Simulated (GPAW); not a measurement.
Runs of GPAW 26.7.0 on Zn. The structure is cubic, space group Fm-3m (No. 225). Conventional cell: a = 3.930 Å, b = 3.930 Å, c = 3.930 Å, α = 90.00°, β = 90.00°, γ = 90.00°. Zn (site symmetry m-3m) is surrounded by 12 Zn at 2.78 Å. This isn't the form of Zn at room conditions, which is hcp.

| level | potentials or basis | eigensolver | gap on the mesh (eV) | pressure (GPa) | relaxed volume (Å³/atom) |
| --- | --- | --- | --- | --- | --- |
| r2SCAN | GPAW PAW data sets (gpaw-data 1.2.1), pw | - | none | 0.0 | (a) |
| SCAN | GPAW PAW data sets (gpaw-data 1.2.1), pw | - | none | -0.1 | (b) |
| RPBE | the program's PAW data sets (release 1.2.1) made for this functional, pw | - | none | 0.1 | 15.75 |
| BLYP | PAW data sets generated in the run's folder for this functional, pw | davidson | none | 0.0 | 16.74 |
| PW91 | PAW data sets generated in the run's folder for this functional, pw | - | none | 0.0 | 15.03 |

Alike in all rows: task relaxation of cell and atoms; no spin polarisation; cell relaxed; k mesh 10 × 10 × 10; cutoff (eV) 600; smearing fermi-dirac 0.05 eV.

Question: Fill in the values left out.

Answer: (a) 14.32; (b) 13.92.

Caveats: the real-space grid changes only in steps as the cell moves; the PAW data sets were made with another functional, which shifts forces and pressure a little (some runs).

A gap of «none» marks a metal or a gap under the smearing width.

Wall time of the runs: RPBE cell relaxation, 14 s; PW91 cell relaxation, 16 s; BLYP cell relaxation, 22 s; SCAN cell relaxation, 72 s; r2SCAN cell relaxation, 74 s. They ran on one thread of Arm Neoverse V2. The times give a sense of scale, and aren't a controlled comparison. The hosts were shared with other jobs, which can slow a run.
